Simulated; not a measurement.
Runs of the program on LuNiC2. The structure is orthorhombic, space group Amm2 (No. 38). Conventional cell: a = 3.448 Å, b = 4.457 Å, c = 5.914 Å, α = 90.00°, β = 90.00°, γ = 90.00°. Around Lu (site symmetry mm2) lie 8 C at 2.56 to 2.60 Å and 6 Ni at 2.88 to 2.89 Å. Around Ni (site symmetry mm2) lie 4 C at 1.91 to 1.96 Å. C (site symmetry m) is surrounded by 1 C at 1.37 Å. The cell is a database's computed one.

```tsv
level	U	hubbard projectors	double counting	gap on the mesh (eV)	pressure (GPa)	moment (μB)	largest force (eV/Å)
r2SCAN+U	Ni d U = 4 eV	ortho-atomic (the default)	fll (the default)	none	1.7	0.00	0.35
r2SCAN+U	Ni d U = 2 eV	ortho-atomic (the default)	fll (the default)	none	1.2	0.00	0.23
r2SCAN+U	Ni d U = 3 eV	ortho-atomic (the default)	fll (the default)	none	1.4	0.00	0.29
r2SCAN+U	Ni d U = 1 eV	ortho-atomic (the default)	fll (the default)	none	(a)	0.00	0.16
r2SCAN	-	-	-	none	0.7	0.00	0.09
r2SCAN+U	Ni d U = 5 eV	ortho-atomic (the default)	fll (the default)	none	(b)	0.00	(c)
```

Alike in all rows: task projected density of states; potentials or basis built-in PAW; spin collinear, ferromagnetic start; cell as given; k mesh 8 × 8 × 8; cutoff (eV) 500; smearing fermi-dirac 0.05 eV.

Question: Fill in the values left out.

Answer: (a) 0.9; (b) 2.1; (c) 0.41.

Caveats: the magnetic or orbital state may not be the lowest; spin-orbit coupling is left out, which moves the levels of the heavy elements; the PAW data sets come from PBE, with cores solved anew for the run's functional, which leaves a small shift of forces and pressure; the density of states is complete only up to the lowest level of the last band computed; the starting moments weren't kept; the U is typed as a test and isn't derived for this compound (some runs).

A k mesh can miss the band edges, and the runs leave out spin-orbit coupling on Lu.

A gap of «none» marks a metal or a gap under the smearing width.

Run times: 6 timed runs behind this (inputs of 4 atoms) took 3.4 to 4.2 min of wall time each (median 3.8 min), on 2 threads of Arm Neoverse V2. Launch command: `dft run input.yaml --threads 2 --pin off --max-ram 5632MiB --backend cpu --events-out ev --progress --plain --runs-dir out`. The hosts were shared with other jobs. The program was a development build.
